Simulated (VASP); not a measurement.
# Ge2Mo (I4/mmm) in VASP: a series of runs, part 2 of 2

VASP 6.6.1. The steps go on from the part before.

### 4 Single point, LDA

Contents of INCAR:

```
ADDGRID = F
ALGO = Normal
EDIFF = 1E-6
ENCUT = 550
ISIF = 2
ISMEAR = 1
LASPH = T
LCHARG = F
LREAL = F
LWAVE = F
NBANDS = 14
NELM = 100
PREC = Accurate
SIGMA = 0.2
```

Contents of KPOINTS:

```
k-points
0
Gamma
  8 8 8
```

Contents of POSCAR:

```
Ge2Mo
1.0
   -1.6600964644      1.6600964644      4.0931896642
    1.6600964644     -1.6600964644      4.0931896642
    1.6600964644      1.6600964644     -4.0931896642
Mo Ge
1 2
Direct
    0.0000000000      0.0000000000      0.0000000000
    0.3383257100      0.3383257100      0.0000000000
    0.6616742900      0.6616742900      0.0000000000
```

Potentials or basis: VASP PAW LDA potentials, release 64 (Mo, Ge).

Started as:

```console
$ cat potpaw_LDA.64/Mo/POTCAR potpaw_LDA.64/Ge/POTCAR > POTCAR
$ mpirun -np 1 vasp_std > vasp.out
```

OUTCAR:

```text
EDIFF = 1E-6
   ENCUT = 550
   ISIF = 2
   ISMEAR = 1
   LASPH = T
   LREAL = F
   NELM = 100
   PREC = Accurate

 Found     59 irreducible k-points:

 Following reciprocal coordinates:
            Coordinates               Weight
  0.000000  0.000000  0.000000      1.000000
  0.125000  0.000000  0.000000      8.000000
  0.250000  0.000000  0.000000      8.000000
  0.375000  0.000000 -0.000000      8.000000
  0.500000  0.000000  0.000000      4.000000
  0.125000  0.125000  0.000000      8.000000
   k-points           NKPTS =     59   k-points in BZ     NKDIM =     59   number of bands    NBANDS=     14
   number of dos      NEDOS =    301   number of ions     NIONS =      3
   total plane-waves  NPLWV =  46656
   dimension x,y,z NGX =    36 NGY =   36 NGZ =   36
   dimension x,y,z NGXF=    72 NGYF=   72 NGZF=   72
   ions per type =               1   2
   NGX,Y,Z   is equivalent  to a cutoff of  12.68, 12.68, 12.68 a.u.
   NGXF,Y,Z  is equivalent  to a cutoff of  25.37, 25.37, 25.37 a.u.
 SYSTEM =  unknown system
   PREC   = accura    normal or accurate (medium, high low for compatibility)
   ISTART =      0    job   : 0-new  1-cont  2-samecut
   ICHARG =      2    charge: 1-file 2-atom 10-const
   ISPIN  =      1    spin polarized calculation?
   LNONCOLLINEAR =      F non collinear calculations
   LSORBIT =      F    spin-orbit coupling
[... 63 lines left out ...]
      3       2.6551      2.00000
      4       4.6935      2.00000
      5       5.0026      2.00000
      6       5.0026      2.00000
      7       7.7071     -0.00908
      8      10.1287     -0.00000
      9      10.8880     -0.00000
     10      11.0113     -0.00000
     11      11.0113     -0.00000
     12      12.1975      0.00000
     13      12.1975      0.00000
     14      12.6247      0.00000
[... 71 lines left out ...]
      1      -5.6138      2.00000
      2       0.4482      2.00000
      3       3.3880      2.00000
      4       4.1633      2.00000
      5       4.9446      2.00000
      6       5.6936      2.00000
      7       6.5849      2.00001
      8       8.4686     -0.00000
      9      10.0580     -0.00000
     10      10.2415     -0.00000
     11      12.0064      0.00000
     12      12.2393      0.00000
     13      13.9575      0.00000
     14      15.2530      0.00000

 [... further k-points ...]
[... 5 lines left out ...]
  --------------------------------------------------------------------------------------
  -------------------------------------------------------------------------------------
  Total       -1.6531946     -1.6531946     -1.2939695      0.0000000      0.0000000      0.0000000
  in kB      -58.7010738    -58.7010738    -45.9458317      0.0000000      0.0000000      0.0000000
  external PRESSURE =     -54.4493264 kB  Pullay stress =       0.0000000 kB

 VOLUME and BASIS-vectors are now :
 -----------------------------------------------------------------------------
  energy-cutoff  :      550.00
  volume of cell :       45.12
      direct lattice vectors                 reciprocal lattice vectors
    -1.660096464  1.660096464  4.093189664     0.000000000  0.301187317  0.122154125
     1.660096464 -1.660096464  4.093189664     0.301187317  0.000000000  0.122154125
     1.660096464  1.660096464 -4.093189664     0.301187317  0.301187317  0.000000000

 POSITION                                       TOTAL-FORCE (eV/Angst)
 -----------------------------------------------------------------------------------
      0.00000      0.00000      0.00000         0.000000      0.000000     -0.000000
      0.00000      0.00000      2.76966         0.000000      0.000000      0.047928
      0.00000      0.00000      5.41672        -0.000000     -0.000000     -0.047928
 -----------------------------------------------------------------------------------
    total drift:                                0.000000      0.000000     -0.000000

  FREE ENERGIE OF THE ION-ELECTRON SYSTEM (eV)
  ---------------------------------------------------
  free  energy   TOTEN  =       -23.2857134343 eV

  energy  without entropy=      -23.2878483537  energy(sigma->0) =      -23.28642507
```

OSZICAR:

```text
N       E                     dE             d eps       ncg     rms          rms(c)
DAV:   1     0.386999342577E+02    0.38700E+02   -0.59728E+03  1652   0.895E+02
DAV:   2    -0.217046979064E+02   -0.60405E+02   -0.55312E+02  2144   0.164E+02
DAV:   3    -0.241535956840E+02   -0.24489E+01   -0.24095E+01  2018   0.316E+01
DAV:   4    -0.241658566111E+02   -0.12261E-01   -0.12249E-01  1862   0.226E+00
DAV:   5    -0.241658985020E+02   -0.41891E-04   -0.41888E-04  1964   0.123E-01    0.157E+01
DAV:   6    -0.235138138756E+02    0.65208E+00   -0.25708E+00  1832   0.105E+01    0.383E+00
DAV:   7    -0.233455538117E+02    0.16826E+00   -0.53502E-01  1838   0.539E+00    0.405E+00
DAV:   8    -0.232863597080E+02    0.59194E-01   -0.86898E-02  1958   0.214E+00    0.215E-01
DAV:   9    -0.232858579516E+02    0.50176E-03   -0.26580E-03  1726   0.412E-01    0.110E-01
DAV:  10    -0.232857195764E+02    0.13838E-03   -0.26624E-04  1994   0.997E-02    0.308E-02
DAV:  11    -0.232857137062E+02    0.58703E-05   -0.29880E-05  1784   0.382E-02    0.978E-03
DAV:  12    -0.232857134343E+02    0.27186E-06   -0.19459E-06  1776   0.910E-03
   1 F= -.23285713E+02 E0= -.23286425E+02  d E =0.213492E-02
```

stdout:

```text
POSCAR found type information on POSCAR MoGe
 POSCAR found :  2 types and       3 ions
 scaLAPACK will be used
 LDA part: xc-table for (Slater(with rela. corr.)+CA(PZ))
 , standard interpolation
 POSCAR, INCAR and KPOINTS ok, starting setup
 FFT: planning ... GRIDC
 FFT: planning ... GRID_SOFT
 FFT: planning ... GRID
 WAVECAR not read
 entering main loop
```

Run time: 77 s. Hardware: 1 thread of Intel Xeon Platinum 8375C at 2.90GHz (Ice Lake), shared host; peak memory 0.2 GiB.

These settings aren't checked as converged: the numbers below hold their error.

Results:

```yaml
Free_energy: -23.2857 eV
Pressure: -5.4 GPa
Largest_force: 0.048 eV/Å
Band_gap_on_the_k_mesh: none (metal or under the smearing width)
```

### 5 Single point, LDA

Edit INCAR of step 4 so:

```diff
@@ -3,3 +3,3 @@
 EDIFF = 1E-6
-ENCUT = 550
+ENCUT = 250
 ISIF = 2
```

Contents of KPOINTS:

```
k-points
0
Gamma
  12 12 12
```

POSCAR is that of step 4.

Started as:

```console
$ cat potpaw_LDA.64/Mo/POTCAR potpaw_LDA.64/Ge/POTCAR > POTCAR
$ mpirun -np 1 vasp_std > vasp.out
```

Wall time 60 s (1 thread of Intel Xeon Platinum 8375C at 2.90GHz (Ice Lake), shared host); peak memory 0.15 GiB.

These settings aren't checked as converged: the numbers below hold their error.

Results:

```yaml
Free_energy: -23.2783 eV
Largest_force: 0.021 eV/Å
Band_gap_on_the_k_mesh: none (metal or under the smearing width)
```

Caveat: the cutoff is under 1.25 times the usual one of these potentials, so pressure, stress and relaxed cells hold a basis-set (Pulay) error.

### 6 Single point, LDA

Edit INCAR of step 5 so:

```diff
@@ -3,3 +3,3 @@
 EDIFF = 1E-6
-ENCUT = 250
+ENCUT = 300
 ISIF = 2
```

KPOINTS is that of step 5.

POSCAR is that of step 5.

Potentials or basis: VASP PAW LDA potentials, release 64 (Mo, Ge).

Started as:

```console
$ cat potpaw_LDA.64/Mo/POTCAR potpaw_LDA.64/Ge/POTCAR > POTCAR
$ mpirun -np 1 vasp_std > vasp.out
```

OUTCAR:

```text
EDIFF = 1E-6
   ENCUT = 300
   ISIF = 2
   ISMEAR = 1
   LASPH = T
   LREAL = F
   NELM = 100
   PREC = Accurate

 Found    163 irreducible k-points:

 Following reciprocal coordinates:
            Coordinates               Weight
  0.000000  0.000000  0.000000      1.000000
  0.083333 -0.000000  0.000000      8.000000
  0.166667  0.000000 -0.000000      8.000000
  0.250000  0.000000  0.000000      8.000000
  0.333333  0.000000 -0.000000      8.000000
  0.416667  0.000000 -0.000000      8.000000
   k-points           NKPTS =    163   k-points in BZ     NKDIM =    163   number of bands    NBANDS=     14
   number of dos      NEDOS =    301   number of ions     NIONS =      3
   total plane-waves  NPLWV =  21952
   dimension x,y,z NGX =    28 NGY =   28 NGZ =   28
   dimension x,y,z NGXF=    56 NGYF=   56 NGZF=   56
   ions per type =               1   2
   NGX,Y,Z   is equivalent  to a cutoff of   9.86,  9.86,  9.86 a.u.
   NGXF,Y,Z  is equivalent  to a cutoff of  19.73, 19.73, 19.73 a.u.
 SYSTEM =  unknown system
   PREC   = accura    normal or accurate (medium, high low for compatibility)
   ISTART =      0    job   : 0-new  1-cont  2-samecut
   ICHARG =      2    charge: 1-file 2-atom 10-const
   ISPIN  =      1    spin polarized calculation?
   LNONCOLLINEAR =      F non collinear calculations
   LSORBIT =      F    spin-orbit coupling
[... 63 lines left out ...]
      3       2.6545      2.00000
      4       4.6876      2.00000
      5       5.0050      2.00000
      6       5.0050      2.00000
      7       7.6966     -0.01676
      8      10.1335     -0.00000
      9      10.8927     -0.00000
     10      11.0085     -0.00000
     11      11.0085     -0.00000
     12      12.1982      0.00000
     13      12.1982      0.00000
     14      12.6256      0.00000
[... 71 lines left out ...]
      1      -3.5602      2.00000
      2      -1.4463      2.00000
      3       2.6156      2.00000
      4       3.1484      2.00000
      5       5.1387      2.00000
      6       5.2332      2.00000
      7       6.9774      2.04513
      8       8.9127     -0.00000
      9       9.6871     -0.00000
     10      11.0153     -0.00000
     11      11.1981     -0.00000
     12      13.6934      0.00000
     13      14.1391      0.00000
     14      15.2986      0.00000

 [... further k-points ...]
[... 5 lines left out ...]
  --------------------------------------------------------------------------------------
  -------------------------------------------------------------------------------------
  Total       -1.7430762     -1.7430762     -1.2261626      0.0000000     -0.0000000      0.0000000
  in kB      -61.8925616    -61.8925616    -43.5381654      0.0000000     -0.0000000      0.0000000
  external PRESSURE =     -55.7744295 kB  Pullay stress =       0.0000000 kB

 VOLUME and BASIS-vectors are now :
 -----------------------------------------------------------------------------
  energy-cutoff  :      300.00
  volume of cell :       45.12
      direct lattice vectors                 reciprocal lattice vectors
    -1.660096464  1.660096464  4.093189664     0.000000000  0.301187317  0.122154125
     1.660096464 -1.660096464  4.093189664     0.301187317  0.000000000  0.122154125
     1.660096464  1.660096464 -4.093189664     0.301187317  0.301187317  0.000000000

 POSITION                                       TOTAL-FORCE (eV/Angst)
 -----------------------------------------------------------------------------------
      0.00000      0.00000      0.00000         0.000000      0.000000     -0.000000
      0.00000      0.00000      2.76966        -0.000000     -0.000000      0.020591
      0.00000      0.00000      5.41672        -0.000000     -0.000000     -0.020591
 -----------------------------------------------------------------------------------
    total drift:                                0.000000     -0.000000      0.000000

  FREE ENERGIE OF THE ION-ELECTRON SYSTEM (eV)
  ---------------------------------------------------
  free  energy   TOTEN  =       -23.2811592051 eV

  energy  without entropy=      -23.2822647399  energy(sigma->0) =      -23.28152772
```

stdout:

```text
POSCAR found type information on POSCAR MoGe
 POSCAR found :  2 types and       3 ions
 scaLAPACK will be used
 LDA part: xc-table for (Slater(with rela. corr.)+CA(PZ))
 , standard interpolation
 POSCAR, INCAR and KPOINTS ok, starting setup
 FFT: planning ... GRIDC
 FFT: planning ... GRID_SOFT
 FFT: planning ... GRID
 WAVECAR not read
 entering main loop
```

Run time: 94 s. Hardware: 1 thread of Intel Xeon Platinum 8375C at 2.90GHz (Ice Lake), shared host; peak memory 0.18 GiB.

These settings aren't checked as converged: the numbers below hold their error.

What came out:

```
Free energy            : -23.2812 eV
Pressure               : -5.6 GPa
Largest force          : 0.021 eV/Å
Band gap on the k mesh : none (metal or under the smearing width)
```
